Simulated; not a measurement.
# Structure relaxation of Ti3C2

All numbers below come from DFT PBE, scalar-relativistic, plane waves, PAW. Cutoff 420 eV, Γ-centred k mesh, Gaussian smearing, no spin polarisation in the final step.

This is the end of a relaxation of cell and atoms.

```
CELL_PARAMETERS angstrom
3.07244 0.00000 0.00000
-1.53622 2.66081 0.00000
0.00000 0.00000 15.15277
ATOMIC_POSITIONS crystal
Ti 0.33333 0.66667 0.84444
Ti 0.66667 0.33333 0.34444
Ti 0.66667 0.33333 0.15556
Ti 0.33333 0.66667 0.65556
Ti 0.00000 0.00000 0.00000
Ti 0.00000 0.00000 0.50000
C 0.66667 0.33333 0.91437
C 0.33333 0.66667 0.41437
C 0.66667 0.33333 0.58563
C 0.33333 0.66667 0.08563
```

Energies over the elements count from the elements' standard structures at the same level, with no empirical corrections.

(1) What space group does it have?

(2) How far does it lie from the elements in energy?

(3) Is it a metal?

Results:

(1) P6_3/mmc (No. 194). Conventional cell: a = 3.072 Å, c = 15.153 Å. Ti on Wyckoff site f (4 atoms of the primitive cell) is coordinated by 3 C at 2.07 Å; Ti on Wyckoff site a (2 atoms of the primitive cell) has 6 C at 2.20 Å; around C lie 3 Ti at 2.07 Å and 3 Ti at 2.20 Å.

(2) -0.70 eV/atom.

(3) Yes, bands cross the Fermi level on the 12×12×4 mesh.

The final run used a 12×12×4 mesh on its 10-atom cell and 0.10 eV smearing. For metals, differences of a few meV/atom aren't resolved.

Cost: 2 runs of about 2.3 core-minutes in all, on Arm Neoverse V1 (shared hosts).